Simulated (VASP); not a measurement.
Crystal: RbCl.

```xyz
2
Lattice="3.9360 0.0000 0.0000 0.0000 3.9360 0.0000 0.0000 0.0000 3.9360" Properties=species:S:1:pos:R:3 pbc="T T T"
Rb    0.0000    0.0000    0.0000
Cl    1.9680    1.9680    1.9680
```

Measurements of this composition are mostly on another form, of space group No. 225.

```yaml
Program: VASP 6.6.1
Task: relaxation of cell and atoms
Functional: PBEsol
Potentials_or_basis: VASP PAW PBE potentials, release 64 (Rb_sv, Cl)
Cutoff: 600 eV
k_mesh: 6 × 6 × 6
Occupations: gaussian, width 0.02 eV
Spin: no spin polarisation
```

At the start: pressure -0.6 GPa; volume 30.49 Å³/atom.

Task: Where does the relaxation end?

Result: Over 3 steps the energy falls by 2.1 meV/atom and the volume is 29.50 Å³/atom (-3.2 %); space group Pm-3m (No. 221, to 0.05 Å).

The path:
```tsv
step	energy change (eV)	largest force (eV/Å)	pressure (GPa)	volume (Å³)
1	0.0000	0.0000	-0.63	60.98
2	-0.0032	0.0000	-0.33	59.92
3	-0.0042	0.0000	-0.03	59.00
```

Final structure:
```xyz
2
Lattice="3.8929 0.0000 0.0000 0.0000 3.8929 0.0000 0.0000 0.0000 3.8929" Properties=species:S:1:pos:R:3 pbc="T T T"
Rb    0.0000    0.0000    0.0000
Cl    1.9465    1.9465    1.9465
```

Caveat: the PAW data sets were made with another functional, which shifts forces and pressure a little.

The PBEsol cell relaxation behind this (2 atoms in its input) needed 17 s on one MPI rank of Intel Xeon Platinum 8488C (Sapphire Rapids). Command: `mpirun -np 1 vasp_std > vasp.out`. The host was shared with other jobs, which can slow a run.
